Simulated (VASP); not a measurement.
A run of VASP 6.6.1:

The input INCAR:

```
SYSTEM = MgZnO2
ALGO     = Normal         ! electronic algorithm
EDIFF    = 1E-6           ! SCF threshold, eV
ENCUT    = 520            ! plane-wave cutoff, eV
GGA      = PE             ! functional
ISIF     = 2              ! what is computed and relaxed
ISMEAR   = 0              ! smearing method
LASPH    = .True.         ! aspherical terms in the spheres
LCHARG   = .False.        ! write CHGCAR
LREAL    = .False.        ! projectors in reciprocal space
LWAVE    = .False.        ! write WAVECAR
NBANDS   = 21             ! bands
NELM     = 100            ! most SCF steps
PREC     = Accurate       ! precision mode
SIGMA    = 0.02           ! smearing width, eV
```

File KPOINTS:

```
k-points
0
Gamma
  9 9 6
  0 0 0
```

File POSCAR:

```
MgZnO2
1.0
    3.4550197363      0.0000000000      0.0000000000
   -1.7275098681      2.9921348621      0.0000000000
    0.0000000000      0.0000000000      4.9755760470
Mg Zn O
1 1 2
Direct
    0.3333333300      0.6666666700      0.5060382456
    0.6666666700      0.3333333300     -0.0136879821
    0.3333333300      0.6666666700      0.8784292619
    0.6666666700      0.3333333300      0.4012204746
```

Potentials or basis: VASP PAW PBE potentials, release 64 (Mg, Zn, O).

Command:

```bash
$ cat potpaw_PBE.64/Mg/POTCAR potpaw_PBE.64/Zn/POTCAR potpaw_PBE.64/O/POTCAR > POTCAR
$ mpirun -np 1 vasp_std > vasp.out
```

Hardware: 1 thread of Intel(R) Xeon(R) Platinum 8488C (Sapphire Rapids), on a shared host.

Q: Estimate the wall time of this run.

A: Wall time 62 s on 1 thread of Intel(R) Xeon(R) Platinum 8488C (Sapphire Rapids) (shared host), peak memory 0.22 GiB. Counts: scf iterations 15, k points 62.
